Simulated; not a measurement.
TePt:

```xyz
4
Lattice="1.9816 1.1441 6.6610 -1.9816 1.1441 6.6610 0.0000 -2.2881 6.6610" Properties=species:S:1:pos:R:3 pbc="T T T"
Pt    0.0000    0.0000    2.5911
Pt    0.0000    0.0000   17.3920
Te    0.0000    0.0000    8.0332
Te    0.0000    0.0000   11.9499
```

```yaml
Program: an electronic-structure code
Task: relaxation of cell and atoms
Functional: revPBE
Dispersion: D4
Potentials_or_basis: built-in PAW
Cutoff: "420 eV (not typed: the program's choice for these potentials)"
k_mesh: 8 × 8 × 8
Occupations: fermi-dirac, width 0.05 eV
Spin: no spin polarisation
```

At the start: volume 22.65 Å³/atom.

Where does the relaxation end?

It ends after 7 steps and the volume is 21.95 Å³/atom (-3.1 %); space group R-3m (No. 166, to 0.05 Å).

Step by step:
```csv
step,energy change (eV),largest force (eV/Å),volume (Å³)
1,0.0000,0.4563,90.60
2,-0.0428,0.0701,88.74
3,-0.0461,0.0836,87.96
4,-0.0469,0.0579,88.12
5,-0.0478,0.0472,87.87
6,-0.0480,0.0042,87.78
7,-0.0472,0.0040,87.78
```

Final structure:
```
Pt Te
1.0
     1.97978    1.14303    6.46537
    -1.97978    1.14303    6.46537
     0.00000   -2.28606    6.46537
Pt Te
2 2
Direct
  0.12867 0.12867 0.12867
  0.87133 0.87133 0.87133
  0.39785 0.39785 0.39785
  0.60215 0.60215 0.60215
```

Caveat: the plane-wave basis is chosen anew once the cell has moved, so the energies of steps on either side of that aren't comparable; the PAW data sets come from PBE, with cores solved anew for the run's functional, which leaves a small shift of forces and pressure.

Timing: the revPBE+D4 cell relaxation behind this (4 atoms in its input) took 27 s of wall time on 2 threads of Intel Xeon Platinum 8488C (Sapphire Rapids), with a peak memory of 0.56 GiB. Launch command: `dft run input.yaml --threads 2 --pin off --max-ram 5632MiB --backend cpu --events-out ev --progress --plain --runs-dir out`. The host was shared, so the time is rough. The program was a development build.
